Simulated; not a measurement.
Level of theory: DFT PBE, scalar-relativistic, plane waves, PAW. Settings: cutoff 420 eV, Γ-centred meshes spaced at most about 0.3 Å⁻¹, and about 0.25 Å⁻¹ or finer for metals (2π included), Gaussian smearing. No spin polarisation.

Temperature and zero-point effects are left out.

Task: Order these relaxed structures of Ga3Pt2 by energy, lowest first, with the energy over the lowest of them.
A.

```cif
data_structure
_symmetry_space_group_name_H-M 'P4mm'
_symmetry_Int_Tables_number 99
_cell_length_a 3.9335
_cell_length_b 3.9335
_cell_length_c 6.4710
_cell_angle_alpha 90.000
_cell_angle_beta 90.000
_cell_angle_gamma 90.000
_cell_volume 100.12
loop_
_atom_site_label
_atom_site_type_symbol
_atom_site_symmetry_multiplicity
_atom_site_Wyckoff_symbol
_atom_site_fract_x
_atom_site_fract_y
_atom_site_fract_z
_atom_site_occupancy
Ga1 Ga 2 c 0.00000 0.50000 0.94227 1
Ga2 Ga 1 b 0.50000 0.50000 0.56025 1
Pt1 Pt 1 a 0.00000 0.00000 0.68588 1
Pt2 Pt 1 b 0.50000 0.50000 0.17790 1
```

B.

```cif
data_structure
_symmetry_space_group_name_H-M 'P6/mmm'
_symmetry_Int_Tables_number 191
_cell_length_a 4.6961
_cell_length_b 4.6961
_cell_length_c 5.0691
_cell_angle_alpha 90.000
_cell_angle_beta 90.000
_cell_angle_gamma 120.000
_cell_volume 96.81
loop_
_atom_site_label
_atom_site_type_symbol
_atom_site_symmetry_multiplicity
_atom_site_Wyckoff_symbol
_atom_site_fract_x
_atom_site_fract_y
_atom_site_fract_z
_atom_site_occupancy
Ga1 Ga 1 a 0.00000 0.00000 0.00000 1
Ga2 Ga 2 d 0.33333 0.66667 0.50000 1
Pt1 Pt 2 c 0.33333 0.66667 0.00000 1
```

C.

```cif
data_structure
_symmetry_space_group_name_H-M 'P4/mmm'
_symmetry_Int_Tables_number 123
_cell_length_a 5.0121
_cell_length_b 5.0121
_cell_length_c 4.8750
_cell_angle_alpha 90.000
_cell_angle_beta 90.000
_cell_angle_gamma 90.000
_cell_volume 122.46
loop_
_atom_site_label
_atom_site_type_symbol
_atom_site_symmetry_multiplicity
_atom_site_Wyckoff_symbol
_atom_site_fract_x
_atom_site_fract_y
_atom_site_fract_z
_atom_site_occupancy
Ga1 Ga 1 c 0.50000 0.50000 0.00000 1
Ga2 Ga 2 e 0.00000 0.50000 0.50000 1
Pt1 Pt 1 d 0.50000 0.50000 0.50000 1
Pt2 Pt 1 b 0.00000 0.00000 0.50000 1
```

Result: A (0 meV/atom), B (38 meV/atom), C (73 meV/atom). Forms: A P4mm; B P6/mmm; C P4/mmm. Counting all near atoms (those within 1.25 times the shortest distance at each site; a plus sign parts nearer from farther groups; a slash parts the counts of unlike sites): A has Ga 1+4/8, Pt 5/4+4; B has Ga 5/6, Pt 8; C has Ga 2/4, Pt 4/6. All come from invented guesses. The lowest form computed isn't among them: it has space group P-3m1 (No. 164), 17.0 Å³/atom, is reached from a cell as deposited in COD and lies 0.34 eV/atom below the best shown.

These runs have no spin–orbit coupling, which can matter for Pt. Cells relaxed within their symmetry can be saddle points. Some structure types and database cells were kept out of the candidates from the start, so a known form may be missing.
